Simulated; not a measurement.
# Cd2TeSe: where the electrons are

For Cd2TeSe at its listed geometry, this session asks how the density differs from that of free atoms, which states sit where, how the density follows a moved atom, where an added electron goes, how compression changes the bonding charge and how the functional moves the density.

Computed with an electronic-structure code (DFT r2SCAN, scalar-relativistic, plane waves, PAW, unless a step's input says otherwise).

## Step 1: The starting structure

It takes space group R3m (No. 160, trigonal). Conventional cell: a = 4.494 Å, b = 4.494 Å, c = 21.996 Å, α = 90.00°, β = 90.00°, γ = 120.00°. Cd (site symmetry 3m) is surrounded by 1 Se at 2.66 Å and 3 Te at 2.80 Å. Cd (site symmetry 3m) has 3 Se at 2.71 Å and 1 Te at 2.84 Å as nearest neighbours. Te (site symmetry 3m) is surrounded by 4 Cd at 2.80 to 2.84 Å. Around Se (site symmetry 3m) lie 4 Cd at 2.66 to 2.71 Å.

Structure file:

```xyz
4
Lattice="2.2472 1.2974 7.3319 -2.2472 1.2974 7.3319 0.0000 -2.5949 7.3319" Properties=species:S:1:pos:R:3 pbc="T T T"
Cd    0.0000    0.0000    0.1108
Cd    0.0000    0.0000   10.8883
Te    0.0000    0.0000   13.7259
Se    0.0000    0.0000    2.7696
```

The structure comes from the Materials Project (structure only).

## Step 2: The base run

File input.yaml:

```yaml
crystal:
  lattice:
    - [2.2472364816, 1.2974425876, 7.3318729608]
    - [-2.2472364816, 1.2974425876, 7.3318729608]
    - [0.0, -2.5948851752, 7.3318729608]
  atoms:
    - { symbol: Cd, position: [0.00503637, 0.00503637, 0.00503637] }
    - { symbol: Cd, position: [0.49501963, 0.49501963, 0.49501963] }
    - { symbol: Te, position: [0.62402927, 0.62402927, 0.62402927] }
    - { symbol: Se, position: [0.12591573, 0.12591573, 0.12591573] }
basis:
  ecutwfc: 500
  fft_grid_basis: typed
kpoints:
  mp_grid: { grid: [9, 9, 9] }
hamiltonian:
  xc: r2scan
scf:
  occupations: { method: gaussian, width: 0.05 }
output:
  forces: true
  stress: true
  eigenvalues: true
  bader: true
  write_density: true
  volumetric_format: npy
  elf: true
```

Run with:

```bash
> dft run input.yaml --threads 1 --pin off --max-ram 2560MiB --backend cpu --events-out ev --progress --plain --runs-dir out
```

Output, cut to the lines that bear on the results:

```text
Warning: RAYON_NUM_THREADS=1 ignored (pool sized by the plan → 1); use --threads N
[...]
Pseudopotentials: kind: paw
Pseudopotential: Cd, paw, valence charge 20, recommended cutoff 500 eV (meta_gga), Cd.paw
Pseudopotential: Te, paw, valence charge 16, recommended cutoff 500 eV (meta_gga), Te.paw
Pseudopotential: Se, paw, valence charge 16, recommended cutoff 500 eV (meta_gga), Se.paw
Functional definition: r2SCAN
[...]
Crystal: 4 atoms, lattice volume = 128.264 Å³
Basis set: ecut = 500 eV, 3261 PW (Γ), exchange–correlation on 240×240×240 points (64 copies of the dense FFT grid, shifted against one another)
Bands: 44, of which v1, the nominal top of the filled ones, is band 36 counted from 1 (35 counted from 0)
Symmetry: 6 space group operations
Space group: R3m (ITA 160), of the structure as read, at distance tolerance 5.0e-5 Å
k-points: 85 of 729 (time reversal used)
[...]
SCF iter   1: F=—  HF=-29011.882577 eV  |F-HF|=—  |Δ(HF+E_count)|=         —  Δρ=4.80e-3  dr2=1.87e-2  dr2_τ=2.52e-2  ethr=1.77e-3  ⟨swp⟩=7.8  Hψ=15389  notcnv=0  defer=46
[...]
SCF iter   7: F=-29011.897729 eV  HF=-29011.897729 eV  |F-HF|=9.68e-9  |Δ(HF+E_count)|=   2.03e-7  Δρ=7.50e-6  dr2=8.92e-8  dr2_τ=2.71e-9  ethr=1.39e-10  ⟨swp⟩=8.5  Hψ=19654  notcnv=0
[...]
SCF converged after 7 iterations
Free energy (F): -29011.897729 eV
[...]
E sigma→0 (E₀):  -29011.897729 eV
Fermi energy:    7.293037 eV
[...]
--- Forces (eV/Å), atoms counted from 1 ---
  atom   1  Cd     0.00000000     0.00000000     0.02906170
  atom   2  Cd     0.00000000     0.00000000    -0.01546010
  atom   3  Te     0.00000000    -0.00000000    -0.00609410
  atom   4  Se     0.00000000    -0.00000000    -0.00751393
[...]
--- Stress (GPa, compression-positive) ---
       -0.139379       0.000000       0.000000
        0.000000      -0.139379       0.000000
        0.000000       0.000000      -0.120658
  P = ⅓ Tr σ = -0.1331 GPa (-1.331 kbar)
--- Band table (eV; the first three rows and the last of 85) ---
[...]
--- Bader charges: 4 sites ---
  site symbol  charge [e]  shift [e]
     0     Cd      0.6477     0.0019
     1     Cd      0.7877     0.0017
     2     Te     -0.6142     0.0015
     3     Se     -0.8212     0.0021
  estimated error of the sums over rays = 3.7e-4 e
```

Wall time 82 s (1 thread of Intel Xeon 6975P-C (Granite Rapids), shared host); peak memory 1.5 GiB.

## Step 3: The fields of the base run

The maps below are laid out on this run's own conventional cell (a, b, c = 4.494, 4.494, 21.996 Å).

Density in a lattice plane of the grid's cell (edges 4.49 and 22.00 Å, at 0.000 of the third edge), which holds Cd and Te and Se.

Ten even steps from '0' (0.01 e/Å³) to '9' (25.20 e/Å³):
```
000000
100000
200000
000000
000000
000000
000000
000000
000000
900000
000000
200000
100000
000000
000000
000000
000000
000000
000000
900000
```
Columns run along the first of these edges and rows up along the second, over one cell in 6 and 20 even steps from the bottom left corner. Atoms in the plane (fractional): Cd at (0.00, 0.99), Cd at (0.00, 0.50), Te at (0.00, 0.38), Se at (0.00, 0.87).

ELF in the same plane.

Ten even steps from '0' (0.01) to '9' (0.91):
```
210001
784048
683138
420102
004640
016761
001110
001110
315751
941514
220002
156065
254145
431113
002420
004540
001110
002320
216761
943634
```
Columns run along the first of these edges and rows up along the second, over one cell in 6 and 20 even steps from the bottom left corner. Atoms in the plane (fractional): Cd at (0.00, 0.99), Cd at (0.00, 0.50), Te at (0.00, 0.38), Se at (0.00, 0.87).

Both are smooth fields of the valence electrons: close to the nuclei they are not physical.

Outside the cores ELF peaks at 0.83 in the shell around Se, 0.9 Å from Se; 0.70 beside Te, off the lines to its neighbours, 1.3 Å from Te; 0.69 on the Te–Cd line, 1.3 Å from Te.

The reference for the deformation density is the superposition of neutral spherical atoms (taken from a run stopped after its first cycle, not shown).

Deformation density: the crystal less neutral atoms. These are valence pseudo-densities (PAW): inside the atomic spheres they are not the true ones.

Deformation density in a lattice plane of the grid's cell (edges 7.78 and 7.78 Å, at 0.005 of the third edge), which holds Cd.

Values in 10⁻³ e/Å³, 12 rows by 12 columns:
```
 -12.78   21.98  -33.46   -1.68   15.27    6.78   12.39    0.95   -4.11   -3.22   -5.64  -24.17
 -20.35  -44.71  -26.97  -40.73   -4.65    4.44    4.41    1.39   -5.30   -5.08   -3.23   -5.64
  -4.39  -10.21  -23.12  -23.95  -15.42   -4.27   -0.76   -1.85   -5.81   -7.40   -5.08   -3.22
  -3   -2.50    1.89   11.87    8.86   -1.86   -3.11   -2.89   -4.47   -5.81   -5.30   -4.11
  -2.42   -2.83   -1.47    5.49   17.85   13.61    1.38   -2.65   -2.89   -1.85    1.39    0.95
   9.44   -0.56   -2.80   -1.74    1.37   11.08   11.83    1.38   -3.11   -0.76    4.41   12.39
  18.76   19.08    1.56   -2.75   -2.50   -1.27   11.08   13.61   -1.86   -4.27    4.44    6.78
  -8.16   19.33   29.47    2.95   -2.81   -2.50    1.37   17.85    8.86  -15.42   -4.65   15.27
  38.21  -17.03   23.36   34.01    2.95   -2.75   -1.74    5.49   11.87  -23.95  -40.73   -1.68
   6.52   65.36  -21.33   23.36   29.47    1.56   -2.80   -1.47    1.89  -23.12  -26.97  -33.46
  16.15    8.64   65.36  -17.03   19.33   19.08   -0.56   -2.83   -2.50  -10.21  -44.71   21.98
-170.52   16.15    6.52   38.21   -8.16   18.76    9.44   -2.42   -3   -4.39  -20.35  -12.78
```
Columns run along the first of these edges and rows up along the second, over one cell in 12 and 12 even steps from the bottom left corner. Atoms in the plane (fractional): Cd at (0.01, 0.01).

*Where does charge go when the atoms form this crystal?*

Cd–Se (2.66 Å): Δρ is +0.06 e/Å³ at the midpoint.
Cd–Te (2.80 Å): Δρ is +0.07 e/Å³ at the midpoint, with a peak of 0.08 e/Å³ 1.2 Å from Te: covalent bond charge.
Cd–Se (2.71 Å): Δρ is +0.05 e/Å³ at the midpoint.
Outside the cores the largest gain is 0.1 e/Å³, 1.0 Å from a Se nucleus, and the largest loss 0.06 e/Å³, at the edge of the Cd core regions.
The rearranged charge, half the integral of |Δρ|, is about 0.22 e an atom.
Bader charges: Cd +0.65 to +0.79, Te −0.61 and Se −0.82 e.

## Step 4: Energy-resolved densities and projections

The windows are set from the levels of the base run, in eV from its Fermi level.

Changes to input.yaml since step 2:

```diff
@@ -19,9 +19,28 @@
   occupations: { method: gaussian, width: 0.05 }
+  n_extra_bands: 6
 output:
   forces: true
-  stress: true
+  stress: false
   eigenvalues: true
-  bader: true
-  write_density: true
+  bader: false
+  write_density: false
   volumetric_format: npy
-  elf: true
+  band_densities:
+    - { e_range: [-0.93, -0.32] }
+    - { e_range: [0.32, 0.93] }
+    - { e_range: [-4.83, -3.31] }
+    - { e_range: [-3.31, -1.82] }
+    - { e_range: [-4.84, -0.3] }
+    - { e_range: [-8.92, -7.94] }
+    - { e_range: [-11.58, -11.2] }
+  dos:
+    e_range: [-30, 8]
+    de: 0.02
+    method: { smearing: { sigma: 0.03, scheme: gaussian } }
+    projected: { site_lists: { Cd: [Cd], Se: [Se], Te: [Te] } }
+checkpoint:
+  read: start.run
+  write: ck
+  compress: false
+  write_wavefunctions: false
+  write_every: 100000
```

Run with:

```bash
> dft run input.yaml --threads 1 --pin off --max-ram 2560MiB --backend cpu --events-out ev --progress --plain --runs-dir out
```

Output, cut to the lines that bear on the results:

```text
Warning: RAYON_NUM_THREADS=1 ignored (pool sized by the plan → 1); use --threads N
scf.n_extra_bands = 6 over 36 filled bands (N_el = 72.0): the run solves 42 bands
[...]
Pseudopotentials: kind: paw
Pseudopotential: Cd, paw, valence charge 20, recommended cutoff 500 eV (meta_gga), Cd.paw
Pseudopotential: Te, paw, valence charge 16, recommended cutoff 500 eV (meta_gga), Te.paw
Pseudopotential: Se, paw, valence charge 16, recommended cutoff 500 eV (meta_gga), Se.paw
Functional definition: r2SCAN
[...]
Crystal: 4 atoms, lattice volume = 128.264 Å³
Basis set: ecut = 500 eV, 3261 PW (Γ), exchange–correlation on 240×240×240 points (64 copies of the dense FFT grid, shifted against one another)
Bands: 42, of which v1, the nominal top of the filled ones, is band 36 counted from 1 (35 counted from 0)
Symmetry: 6 space group operations
[...]
--- Forces (eV/Å), atoms counted from 1 ---
  atom   1  Cd     0.00000000     0.00000000     0.02909097
  atom   2  Cd     0.00000000     0.00000000    -0.01549990
  atom   3  Te     0.00000000    -0.00000000    -0.00608783
  atom   4  Se     0.00000000    -0.00000000    -0.00750562
[...]
--- Band table (eV; the first three rows and the last of 85) ---
[...]
--- Band densities, each state counted as filled ---
  window                                       electrons  max residual (eV)  cut levels
  e_range: [-0.93, -0.32]                       0.661180             9.5e-7           0
  e_range: [0.32, 0.93]                         0.008230             6.3e-5           0
  e_range: [-4.83, -3.31]                       3.481481             1.6e-6           0
  e_range: [-3.31, -1.82]                       4.850480             1.4e-6           0
  e_range: [-4.84, -0.3]                       12.000000             1.6e-6           0
  e_range: [-8.92, -7.94]                      20.000000             9.3e-7           0
  e_range: [-11.58, -11.2]                      2.000000             8.9e-7           0
```

Run time: 40 s. Hardware: 1 thread of Intel Xeon 6975P-C (Granite Rapids), shared host; peak memory 1.5 GiB.

```csv
window (eV from the valence-band maximum),what it holds,electrons a cell,main Löwdin character
−11.25 to −10.87 eV,a separate group of bands,2.00,Te 5s (80 %) and Cd 4d (15 %)
−8.6 to −7.6 eV,a separate group of bands,20.00,Cd 4d (over 95 %)
−4.5 to 0.0 eV,the whole upper valence band,12.00,"Se 4p (40 %), Te 5p (40 %) and Cd 5s (10 %)"
−4.5 to −3.0 eV,the lower third of the upper valence band,3.48,"Se 4p (35 %), Cd 5s (30 %) and Te 5p (30 %)"
−3.0 to −1.5 eV,the middle third of the upper valence band,4.85,Se 4p (55 %) and Te 5p (35 %)
−0.6 to 0.0 eV,the top of the valence band,0.66,Te 5p (80 %) and Se 4p (15 %)
+0.7 to +1.3 eV,the bottom of the conduction band,0.01,Cd 5s (65 %) and Se 4s (15 %)
```

Density of the top of the valence band, scaled to one electron a cell, in a lattice plane of the grid's cell (edges 7.78 and 7.78 Å, at 0.005 of the third edge), which holds Cd.

Ten even steps from ' ' (0.08 × 10⁻³ per Å³) to '@' (77.74 × 10⁻³ per Å³):
```
--%%++..      ......                          ..
  ..==--..                                      
      ....                                      
                                                
                                                
          ......                                
          ..........                            
            ..::::....                          
            ....::::::..                        
              ..::::::::..                      
                ..::::--::....                  
......            ....::::::....              ..
....::....            ..::::::....            ..
..::::::::..            ....::::....          ..
..::::::::::..              ........            
..::--::..::--..                ....    ..      
  ..::--::..::::..                      ..::..  
      ::----::::::..                      ::++::
++..    ..::::::::....                      ==%%
@@**..    ............                      ..==
```
Columns run along the first of these edges and rows up along the second, over one cell in 24 and 20 even steps from the bottom left corner. Atoms in the plane (fractional): Cd at (0.01, 0.01).

Löwdin projections on the PAW files' atomic orbitals give Te 5p (80 %) and Se 4p (15 %). In space (atomic cells sized by Bader volumes) the density divides as Te about 65 %, Cd about 15 % and Se about 15 %. 

## Step 5: Moving Te3 by 0.15 Å

The shift is (-0.122, -0.072, 0.050) Å; all periodic copies of the atom move with it.

Changes to input.yaml since step 2:

```diff
@@ -8,3 +8,3 @@
     - { symbol: Cd, position: [0.49501963, 0.49501963, 0.49501963] }
-    - { symbol: Te, position: [0.62402927, 0.62402927, 0.62402927] }
+    - { symbol: Te, position: [0.5899491127, 0.6440527385, 0.6448823229] }
     - { symbol: Se, position: [0.12591573, 0.12591573, 0.12591573] }
@@ -26,2 +26 @@
   volumetric_format: npy
-  elf: true
```

Run with:

```bash
> dft run input.yaml --threads 1 --pin off --max-ram 2560MiB --backend cpu --events-out ev --progress --plain --runs-dir out
```

Output, cut to the lines that bear on the results:

```text
Warning: RAYON_NUM_THREADS=1 ignored (pool sized by the plan → 1); use --threads N
[...]
Pseudopotentials: kind: paw
Pseudopotential: Cd, paw, valence charge 20, recommended cutoff 500 eV (meta_gga), Cd.paw
Pseudopotential: Te, paw, valence charge 16, recommended cutoff 500 eV (meta_gga), Te.paw
Pseudopotential: Se, paw, valence charge 16, recommended cutoff 500 eV (meta_gga), Se.paw
Functional definition: r2SCAN
[...]
Crystal: 4 atoms, lattice volume = 128.264 Å³
Basis set: ecut = 500 eV, 3261 PW (Γ), exchange–correlation on 240×240×240 points (64 copies of the dense FFT grid, shifted against one another)
Bands: 44, of which v1, the nominal top of the filled ones, is band 36 counted from 1 (35 counted from 0)
Symmetry: 1 space group operations
Space group: P1 (ITA 1), of the structure as read, at distance tolerance 5.0e-5 Å
k-points: 365 of 729 (time reversal used)
[...]
SCF converged after 7 iterations
Free energy (F): -29011.826426 eV
[...]
E sigma→0 (E₀):  -29011.826426 eV
Fermi energy:    7.328652 eV
[...]
--- Forces (eV/Å), atoms counted from 1 ---
  atom   1  Cd    -0.75216201    -0.44111105     0.20029567
  atom   2  Cd    -0.00490626    -0.00284746     0.12118770
  atom   3  Te     0.82025590     0.48147180    -0.41769771
  atom   4  Se    -0.06319819    -0.03751978     0.09621125
[...]
--- Stress (GPa, compression-positive) ---
        0.978377       1.017002      -0.836660
        1.017002      -0.223182      -0.489272
       -0.836660      -0.489272      -0.297576
  P = ⅓ Tr σ = 0.1525 GPa (1.525 kbar)
--- Band table (eV; the first three rows and the last of 365) ---
[...]
--- Bader charges: 4 sites ---
  site symbol  charge [e]  shift [e]
     0     Cd      0.6389     0.0022
     1     Cd      0.7925     0.0016
     2     Te     -0.6108     0.0017
     3     Se     -0.8206     0.0021
  estimated error of the sums over rays = 3.9e-4 e
```

It took 3.6 min on 1 thread of Intel Xeon 6975P-C (Granite Rapids), shared host; peak memory 2.4 GiB.

Change of the density less the rigid motion of the neutral atom's own density.

About 0.11 e is rearranged in the cell. The largest gain outside the cores, 0.03 e/Å³, lies 1.2 Å from a Cd nucleus, and the largest loss, 0.02 e/Å³, at the edge of the Te core regions.

The force on it changes by 1.03 eV/Å along the move, against it: a stiffness of about 6.9 eV/Å² for this sublattice shift.

## Step 6: Adding 0.1 electron a cell

A uniform background keeps the cell neutral, and the atoms stay fixed.

Changes to input.yaml since step 2:

```diff
@@ -10,2 +10,3 @@
     - { symbol: Se, position: [0.12591573, 0.12591573, 0.12591573] }
+total_charge: -0.1
 basis:
@@ -26,2 +27 @@
   volumetric_format: npy
-  elf: true
```

Run with:

```bash
> dft run input.yaml --threads 1 --pin off --max-ram 2560MiB --backend cpu --events-out ev --progress --plain --runs-dir out
```

Output, cut to the lines that bear on the results:

```text
Warning: RAYON_NUM_THREADS=1 ignored (pool sized by the plan → 1); use --threads N
[...]
Pseudopotentials: kind: paw
Pseudopotential: Cd, paw, valence charge 20, recommended cutoff 500 eV (meta_gga), Cd.paw
Pseudopotential: Te, paw, valence charge 16, recommended cutoff 500 eV (meta_gga), Te.paw
Pseudopotential: Se, paw, valence charge 16, recommended cutoff 500 eV (meta_gga), Se.paw
Functional definition: r2SCAN
[...]
Crystal: 4 atoms, lattice volume = 128.264 Å³
Basis set: ecut = 500 eV, 3261 PW (Γ), exchange–correlation on 240×240×240 points (64 copies of the dense FFT grid, shifted against one another)
Bands: 44, of which v1, the nominal top of the filled ones, is band 36 counted from 1 (35 counted from 0)
Symmetry: 6 space group operations
Space group: R3m (ITA 160), of the structure as read, at distance tolerance 5.0e-5 Å
k-points: 85 of 729 (time reversal used)
[...]
SCF converged after 8 iterations
Free energy (F): -29011.049598 eV
[...]
E sigma→0 (E₀):  -29011.049406 eV
Entropy (-TS):   -0.000385 eV (-0.096 meV/atom)
Fermi energy:    8.915165 eV
[...]
--- Forces (eV/Å), atoms counted from 1 ---
  atom   1  Cd     0.00000000     0.00000000     0.09757363
  atom   2  Cd     0.00000000     0.00000000    -0.11933120
  atom   3  Te     0.00000000    -0.00000000     0.01033745
  atom   4  Se     0.00000000    -0.00000000     0.01139344
[...]
--- Stress (GPa, compression-positive) ---
        0.304721       0.000000       0.000000
        0.000000       0.304721       0.000000
        0.000000       0.000000       0.280238
  P = ⅓ Tr σ = 0.2966 GPa (2.966 kbar)
--- Band table (eV; the first three rows and the last of 85) ---
[...]
--- Bader charges: 4 sites ---
  site symbol  charge [e]  shift [e]
     0     Cd      0.6315     0.0019
     1     Cd      0.7381     0.0017
     2     Te     -0.6339     0.0015
     3     Se     -0.8357     0.0021
  estimated error of the sums over rays = 3.8e-4 e
```

It took 71 s on 1 thread of Intel Xeon 6975P-C (Granite Rapids), shared host; peak memory 1.6 GiB.

Change of density for each electron added.

Density after less before, for each carrier, in a lattice plane of the grid's cell (edges 7.78 and 7.78 Å, at 0.005 of the third edge), which holds Cd.

Ten even steps from ' ' (-4.33 × 10⁻³ per Å³) to '@' (32.19 × 10⁻³ per Å³):
```
==++::  ::--::::::::::....::::::::......::::==++
++==::....----::::::....::::------::::....::::--
--====::..::----::::::::::::--------::::......::
::::------::------::::::::----======--::::......
....::::------------::::::----========----::....
......::::::::::::::::::::------========----::..
........::::::::::::::::::::------========----::
::::......::::::::::::::::::::----------------::
::::::......::::::::::::::::::::----------::::::
::::::::......::::::::::::::::::::::::::::::::::
....::::::......::::::::::::::::::::::::::::....
::::....::::......::::::::::::::::::--::::::::::
==++==--::::::......::::::::::::::------::::::::
==##@@##==::::::......::::::::::::::--------::::
::++%%@@@@**--::::........::::::::::----------::
::::++%%%%@@##--::::::........::::::----::::----
--::::==##%%@@**::::::::........::::::--::..  ..
  ::::::--##@@@@++::..::::........::::--==::..  
--  ..--::--++%%##--....::::::......::::--==--++
%%++  ..--::::--++--::..::::::::......::::==++++
```
Columns run along the first of these edges and rows up along the second, over one cell in 24 and 20 even steps from the bottom left corner. Atoms in the plane (fractional): Cd at (0.01, 0.01).

*Where does the doped charge go?*

In space (atomic cells sized by Bader volumes, not orbital character) the change of density that the added electron brings, screening included, divides as Cd about 45 %, Se about 30 % and Te about 25 %; this need not match the band edge's orbital character.
Outside the cores it is densest 1.1 Å from a Cd nucleus.
There is almost no counter-flow of charge.

[end of part 1 of 2]
